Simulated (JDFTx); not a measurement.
TlCl under changes of volume

One of the cells (28.179 Å³/atom); the others are scaled copies at fixed shape and fractional positions:

```
Tl Cl
1.0
     3.83400    0.00000    0.00000
     0.00000    3.83400    0.00000
     0.00000    0.00000    3.83400
Tl Cl
1 1
Direct
  0.00000 0.00000 0.00000
  0.50000 0.50000 0.50000
```

- Program: JDFTx 1.7.0 (patched build)
- Functional: LDA
- Potentials or basis: PseudoDojo-SR-LDA-0.4.1-standard
- Cutoff: 844 eV
- Density cutoff: 6748 eV
- k mesh: 7 × 7 × 7
- Occupations: fermi-dirac, width 0.05 eV
- Spin: no spin polarisation

| volume (Å³/atom) | energy over the lowest point (meV/atom) | pressure (GPa) | gap on the mesh (eV) |
| --- | --- | --- | --- |
| 26.488 | 0.00 | -1.7 | 2.29 |
| 27.052 | 6.98 | -2.3 | 2.31 |
| 27.615 | ? | ? | ? |
| 28.179 | 26.34 | -3.2 | 2.36 |
| 28.743 | 38.25 | -3.6 | 2.38 |
| 29.306 | 51.39 | -3.9 | 2.40 |
| 29.870 | 65.58 | -4.2 | 2.42 |

Question: What does the run at 27.615 Å³/atom give?

Answer: Energy over the lowest point 15.85 meV/atom; pressure -2.8 GPa; gap on the mesh 2.33 eV.

Worked out: A Birch-Murnaghan fit of order 3 (a polynomial in V^(-2/3)) to the other rows has no minimum within the range. It gives 15.83 meV/atom at 27.615 Å³/atom, against the run's 15.85, and -dE/dV = -2.8 GPa, against -2.8. A straight line through the other rows of the gap, of slope 1.1 eV per unit of ln V (its deformation potential), gives 2.34 eV, against the run's 2.33.

Energies are extrapolated to zero smearing.

Caveats: spin-orbit coupling is left out, which as a rule narrows the gap of such compounds by several tenths of an eV; an odd mesh through Γ misses points on the zone boundary, where band edges often lie.

Cost: 7 timed runs behind this (LDA equation of state; inputs of 2 atoms) took 39 to 58 s of wall time each (median 47 s), on one thread of Arm Neoverse V1. Launch command: `jdftx -c 1 -i TlCl.in -o TlCl.out`. The hosts were shared with other jobs.
